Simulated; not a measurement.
The system is Ac.

```xyz
1
Lattice="0.0000 2.6555 2.6555 2.6555 0.0000 2.6555 2.6555 2.6555 0.0000" Properties=species:S:1:pos:R:3 pbc="T T T"
Ac    0.0000    0.0000    0.0000
```

| Property | Result |
| --- | --- |
| Program | unnamed code |
| Task | relaxation of cell and atoms |
| Functional | LDA |
| Potentials or basis | built-in PAW earlier set |
| Cutoff | 590 eV (not typed: the program's choice for these potentials) |
| k mesh | 9 × 9 × 9 |
| Occupations | fermi-dirac, width 0.05 eV |
| Spin | no spin polarisation |

At the start: volume 37.45 Å³/atom.

Task: How do energy, volume and symmetry change on relaxing?

Result: It ends after 6 steps and the volume is 40.88 Å³/atom (+9.2 %); space group Fm-3m (No. 225, to 0.05 Å).

The path:
| step | energy change (eV) | largest force (eV/Å) | volume (Å³) |
| --- | --- | --- | --- |
| 1 | 0.0000 | 0.0000 | 37.45 |
| 2 | -0.0253 | 0.0000 | 39.98 |
| 3 | -0.0270 | 0.0000 | 40.80 |
| 4 | -0.0272 | 0.0000 | 40.80 |
| 5 | -0.0272 | 0.0000 | 40.88 |
| 6 | -0.0272 | 0.0000 | 40.88 |

Final structure:
```cif
data_structure
_symmetry_space_group_name_H-M 'P 1'
_symmetry_Int_Tables_number 1
_cell_length_a 3.8667
_cell_length_b 3.8667
_cell_length_c 3.8667
_cell_angle_alpha 60.000
_cell_angle_beta 60.000
_cell_angle_gamma 60.000
_cell_volume 40.88
loop_
_atom_site_label
_atom_site_type_symbol
_atom_site_fract_x
_atom_site_fract_y
_atom_site_fract_z
_atom_site_occupancy
Ac1 Ac 0.00000 0.00000 0.00000 1
```

Caveat: the plane-wave basis is chosen anew once the cell has moved, so the energies of steps on either side of that aren't comparable; the PAW data sets come from PBE, with cores solved anew for the run's functional, which leaves a small shift of forces and pressure.

Cost: the LDA cell relaxation behind this took 10 s (wall time) on 2 threads of Arm Neoverse V1, with a peak memory of 0.38 GiB. Launch command: `dft run input.yaml --threads 2 --pin off --max-ram 5632MiB --backend cpu --events-out ev --progress --plain --runs-dir out`. The host was shared with other jobs. The program was a development build.
